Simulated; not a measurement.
This is a relaxation of cell and atoms with a PAW code on ZnSnN2 (Pna2_1) from a database of computed structures; the level of theory is PBE. The input holds the cell as the database lists it.

```yaml
crystal:
  lattice:
    - [5.8542731, 0.0, 0.0]
    - [0.0, 6.7374542, 0.0]
    - [0.0, 0.0, 5.48058331]
  atoms:
    - { symbol: Zn, position: [0.58306262, 0.87494525, 0.99881237] }
    - { symbol: Zn, position: [0.41693738, 0.12505475, 0.49881237] }
    - { symbol: Zn, position: [0.91693738, 0.37494525, 0.49881237] }
    - { symbol: Zn, position: [0.08306262, 0.62505475, 0.99881237] }
    - { symbol: Sn, position: [0.58840042, 0.37506264, 0.9992746] }
    - { symbol: Sn, position: [0.41159958, 0.62493736, 0.4992746] }
    - { symbol: Sn, position: [0.91159958, 0.87506264, 0.4992746] }
    - { symbol: Sn, position: [0.08840042, 0.12493736, 0.9992746] }
    - { symbol: "N", position: [0.58239595, 0.37436694, 0.37835473] }
    - { symbol: "N", position: [0.41760405, 0.62563306, 0.87835473] }
    - { symbol: "N", position: [0.91760405, 0.87436694, 0.87835473] }
    - { symbol: "N", position: [0.08239595, 0.12563306, 0.37835473] }
    - { symbol: "N", position: [0.57971582, 0.87578583, 0.37355931] }
    - { symbol: "N", position: [0.42028418, 0.12421417, 0.87355931] }
    - { symbol: "N", position: [0.92028418, 0.37578583, 0.87355931] }
    - { symbol: "N", position: [0.07971582, 0.62421417, 0.37355931] }
kpoints:
  mp_grid: { grid: [4, 4, 4] }
hamiltonian:
  xc: pbe
scf:
  occupations: { method: fermi_dirac, width: 0.02 }
relax:
  f_tol: 0.005
  cell: {}
```

The trajectory has 8 recorded frames, each with fractional positions and then forces in eV/Å along x, y and z. The last, and any step after a large change of cell, is solved on a basis re-selected at its cell; pressure is positive in compression.

Step 1: energy 0.0 meV/atom from step 1, largest force component 0.094 eV/Å, pressure +4.25 GPa; a = 5.854 Å, b = 6.737 Å, c = 5.481 Å, α = 90.00°, β = 90.00°, γ = 90.00°
```
Zn 0.5831 0.8749 0.9988     0.002  -0.001   0.002
Zn 0.4169 0.1251 0.4988    -0.002   0.001   0.002
Zn 0.9169 0.3749 0.4988    -0.002  -0.001   0.002
Zn 0.0831 0.6251 0.9988     0.002   0.001   0.002
Sn 0.5884 0.3751 0.9993    -0.013   0.000   0.008
Sn 0.4116 0.6249 0.4993     0.013   0.000   0.008
Sn 0.9116 0.8751 0.4993     0.013   0.000   0.008
Sn 0.0884 0.1249 0.9993    -0.013   0.000   0.008
N  0.5824 0.3744 0.3784     0.049  -0.094   0.066
N  0.4176 0.6256 0.8784    -0.049   0.094   0.066
N  0.9176 0.8744 0.8784    -0.049  -0.094   0.066
N  0.0824 0.1256 0.3784     0.049   0.094   0.066
N  0.5797 0.8758 0.3736    -0.055   0.090  -0.076
N  0.4203 0.1242 0.8736     0.055  -0.090  -0.076
N  0.9203 0.3758 0.8736     0.055   0.090  -0.076
N  0.0797 0.6242 0.3736    -0.055  -0.090  -0.076
```

Step 2: energy -3.9 meV/atom from step 1, largest force component 0.034 eV/Å, pressure +0.63 GPa; a = 5.894 Å, b = 6.789 Å, c = 5.527 Å, α = 90.00°, β = 90.00°, γ = 90.00°
```
Zn 0.5828 0.8750 0.9990     0.007  -0.003  -0.005
Zn 0.4172 0.1250 0.4990    -0.007   0.003  -0.005
Zn 0.9172 0.3750 0.4990    -0.007  -0.003  -0.005
Zn 0.0828 0.6250 0.9990     0.007   0.003  -0.005
Sn 0.5880 0.3751 0.9993    -0.020   0.004   0.005
Sn 0.4120 0.6249 0.4993     0.020  -0.004   0.005
Sn 0.9120 0.8751 0.4993     0.020   0.004   0.005
Sn 0.0880 0.1249 0.9993    -0.020  -0.004   0.005
N  0.5829 0.3736 0.3787    -0.019   0.034  -0.026
N  0.4171 0.6264 0.8787     0.019  -0.034  -0.026
N  0.9171 0.8736 0.8787     0.019   0.034  -0.026
N  0.0829 0.1264 0.3787    -0.019  -0.034  -0.026
N  0.5796 0.8764 0.3729     0.012  -0.034   0.026
N  0.4204 0.1236 0.8729    -0.012   0.034   0.026
N  0.9204 0.3764 0.8729    -0.012  -0.034   0.026
N  0.0796 0.6236 0.3729     0.012   0.034   0.026
```

Step 3: energy -3.9 meV/atom from step 1, largest force component 0.021 eV/Å, pressure +0.06 GPa; a = 5.904 Å, b = 6.800 Å, c = 5.533 Å, α = 90.00°, β = 90.00°, γ = 90.00°
```
Zn 0.5829 0.8750 0.9990     0.001  -0.001  -0.003
Zn 0.4171 0.1250 0.4990    -0.001   0.001  -0.003
Zn 0.9171 0.3750 0.4990    -0.001  -0.001  -0.003
Zn 0.0829 0.6250 0.9990     0.001   0.001  -0.003
Sn 0.5875 0.3751 0.9993    -0.003  -0.003   0.000
Sn 0.4125 0.6249 0.4993     0.003   0.003   0.000
Sn 0.9125 0.8751 0.4993     0.003  -0.003   0.000
Sn 0.0875 0.1249 0.9993    -0.003   0.003   0.000
N  0.5826 0.3738 0.3785    -0.008   0.019  -0.011
N  0.4174 0.6262 0.8785     0.008  -0.019  -0.011
N  0.9174 0.8738 0.8785     0.008   0.019  -0.011
N  0.0826 0.1262 0.3785    -0.008  -0.019  -0.011
N  0.5801 0.8763 0.3733     0.008  -0.021   0.014
N  0.4199 0.1237 0.8733    -0.008   0.021   0.014
N  0.9199 0.3763 0.8733    -0.008  -0.021   0.014
N  0.0801 0.6237 0.3733     0.008   0.021   0.014
```

Step 4: energy -3.9 meV/atom from step 1, largest force component 0.007 eV/Å, pressure +0.01 GPa; a = 5.904 Å, b = 6.802 Å, c = 5.535 Å, α = 90.00°, β = 90.00°, γ = 90.00°
```
Zn 0.5829 0.8750 0.9989    -0.002   0.002   0.002
Zn 0.4171 0.1250 0.4989     0.002  -0.002   0.002
Zn 0.9171 0.3750 0.4989     0.002   0.002   0.002
Zn 0.0829 0.6250 0.9989    -0.002  -0.002   0.002
Sn 0.5873 0.3750 0.9994     0.002   0.000  -0.001
Sn 0.4127 0.6250 0.4994    -0.002   0.000  -0.001
Sn 0.9127 0.8750 0.4994    -0.002   0.000  -0.001
Sn 0.0873 0.1250 0.9994     0.002   0.000  -0.001
N  0.5825 0.3740 0.3783     0.001  -0.004   0.004
N  0.4175 0.6260 0.8783    -0.001   0.004   0.004
N  0.9175 0.8740 0.8783    -0.001  -0.004   0.004
N  0.0825 0.1260 0.3783     0.001   0.004   0.004
N  0.5804 0.8760 0.3735    -0.003   0.007  -0.005
N  0.4196 0.1240 0.8735     0.003  -0.007  -0.005
N  0.9196 0.3760 0.8735     0.003   0.007  -0.005
N  0.0804 0.6240 0.3735    -0.003  -0.007  -0.005
```

Step 5: energy -3.9 meV/atom from step 1, largest force component 0.001 eV/Å, pressure 0.00 GPa; a = 5.905 Å, b = 6.803 Å, c = 5.535 Å, α = 90.00°, β = 90.00°, γ = 90.00°
```
Zn 0.5829 0.8750 0.9989     0.000   0.000   0.000
Zn 0.4171 0.1250 0.4989     0.000   0.000   0.000
Zn 0.9171 0.3750 0.4989     0.000   0.000   0.000
Zn 0.0829 0.6250 0.9989     0.000   0.000   0.000
Sn 0.5874 0.3750 0.9993     0.000   0.000   0.001
Sn 0.4126 0.6250 0.4993     0.000   0.000   0.001
Sn 0.9126 0.8750 0.4993     0.000   0.000   0.001
Sn 0.0874 0.1250 0.9993     0.000   0.000   0.001
N  0.5825 0.3740 0.3783     0.000   0.000   0.000
N  0.4175 0.6260 0.8783     0.000   0.000   0.000
N  0.9175 0.8740 0.8783     0.000   0.000   0.000
N  0.0825 0.1260 0.3783     0.000   0.000   0.000
N  0.5803 0.8761 0.3735     0.000   0.000   0.000
N  0.4197 0.1239 0.8735     0.000   0.000   0.000
N  0.9197 0.3761 0.8735     0.000   0.000   0.000
N  0.0803 0.6239 0.3735     0.000   0.000   0.000
```

Step 6: energy -5.1 meV/atom from step 1, largest force component 0.001 eV/Å, pressure +0.10 GPa; a = 5.905 Å, b = 6.803 Å, c = 5.535 Å, α = 90.00°, β = 90.00°, γ = 90.00°
```
Zn 0.5829 0.8750 0.9989     0.000   0.000   0.000
Zn 0.4171 0.1250 0.4989     0.000   0.000   0.000
Zn 0.9171 0.3750 0.4989     0.000   0.000   0.000
Zn 0.0829 0.6250 0.9989     0.000   0.000   0.000
Sn 0.5874 0.3750 0.9993     0.000   0.000   0.001
Sn 0.4126 0.6250 0.4993     0.000   0.000   0.001
Sn 0.9126 0.8750 0.4993     0.000   0.000   0.001
Sn 0.0874 0.1250 0.9993     0.000   0.000   0.001
N  0.5825 0.3740 0.3783     0.000   0.000   0.000
N  0.4175 0.6260 0.8783     0.000   0.000   0.000
N  0.9175 0.8740 0.8783     0.000   0.000   0.000
N  0.0825 0.1260 0.3783     0.000   0.000   0.000
N  0.5803 0.8761 0.3735     0.000   0.000   0.000
N  0.4197 0.1239 0.8735     0.000   0.000   0.000
N  0.9197 0.3761 0.8735     0.000   0.000   0.000
N  0.0803 0.6239 0.3735     0.000   0.000   0.000
```

Step 7: energy -5.1 meV/atom from step 1, largest force component 0.000 eV/Å, pressure 0.00 GPa; a = 5.906 Å, b = 6.804 Å, c = 5.536 Å, α = 90.00°, β = 90.00°, γ = 90.00°
```
Zn 0.5829 0.8750 0.9989     0.000   0.000   0.000
Zn 0.4171 0.1250 0.4989     0.000   0.000   0.000
Zn 0.9171 0.3750 0.4989     0.000   0.000   0.000
Zn 0.0829 0.6250 0.9989     0.000   0.000   0.000
Sn 0.5874 0.3750 0.9993     0.000   0.000   0.000
Sn 0.4126 0.6250 0.4993     0.000   0.000   0.000
Sn 0.9126 0.8750 0.4993     0.000   0.000   0.000
Sn 0.0874 0.1250 0.9993     0.000   0.000   0.000
N  0.5825 0.3740 0.3783     0.000   0.000   0.000
N  0.4175 0.6260 0.8783     0.000   0.000   0.000
N  0.9175 0.8740 0.8783     0.000   0.000   0.000
N  0.0825 0.1260 0.3783     0.000   0.000   0.000
N  0.5803 0.8761 0.3735     0.000   0.000   0.000
N  0.4197 0.1239 0.8735     0.000   0.000   0.000
N  0.9197 0.3761 0.8735     0.000   0.000   0.000
N  0.0803 0.6239 0.3735     0.000   0.000   0.000
```

Step 8: energy -5.1 meV/atom from step 1, largest force component 0.000 eV/Å, pressure 0.00 GPa; a = 5.906 Å, b = 6.804 Å, c = 5.536 Å, α = 90.00°, β = 90.00°, γ = 90.00°
```
Zn 0.5829 0.8750 0.9989     0.000   0.000   0.000
Zn 0.4171 0.1250 0.4989     0.000   0.000   0.000
Zn 0.9171 0.3750 0.4989     0.000   0.000   0.000
Zn 0.0829 0.6250 0.9989     0.000   0.000   0.000
Sn 0.5874 0.3750 0.9993     0.000   0.000   0.000
Sn 0.4126 0.6250 0.4993     0.000   0.000   0.000
Sn 0.9126 0.8750 0.4993     0.000   0.000   0.000
Sn 0.0874 0.1250 0.9993     0.000   0.000   0.000
N  0.5825 0.3740 0.3783     0.000   0.000   0.000
N  0.4175 0.6260 0.8783     0.000   0.000   0.000
N  0.9175 0.8740 0.8783     0.000   0.000   0.000
N  0.0825 0.1260 0.3783     0.000   0.000   0.000
N  0.5803 0.8761 0.3735     0.000   0.000   0.000
N  0.4197 0.1239 0.8735     0.000   0.000   0.000
N  0.9197 0.3761 0.8735     0.000   0.000   0.000
N  0.0803 0.6239 0.3735     0.000   0.000   0.000
```

The walk took 6 steps and changed the volume by +2.9 %. The last SCF, on a fresh basis, lies 5.1 meV an atom below the first. At the end: space group Pna2_1 (No. 33), orthorhombic; conventional cell a = 5.906 Å, b = 6.804 Å, c = 5.536 Å, 13.90 Å³ an atom. Zn has 4 N at 2.07–2.09 Å; Sn has 4 N at 2.08–2.10 Å; N has 2 Zn at 2.07–2.09 Å and 2 Sn at 2.09–2.10 Å; N has 2 Zn at 2.07 Å and 2 Sn at 2.08–2.09 Å.

It took 11 s on 1 × NVIDIA H100 80GB HBM3 with 2 threads of AMD EPYC 7R13 Processor (Zen 3) (shared host), load about 1.1 per core; peak host memory 1.3 GiB.

The values are computed, spin-unpolarised, and not measurements.
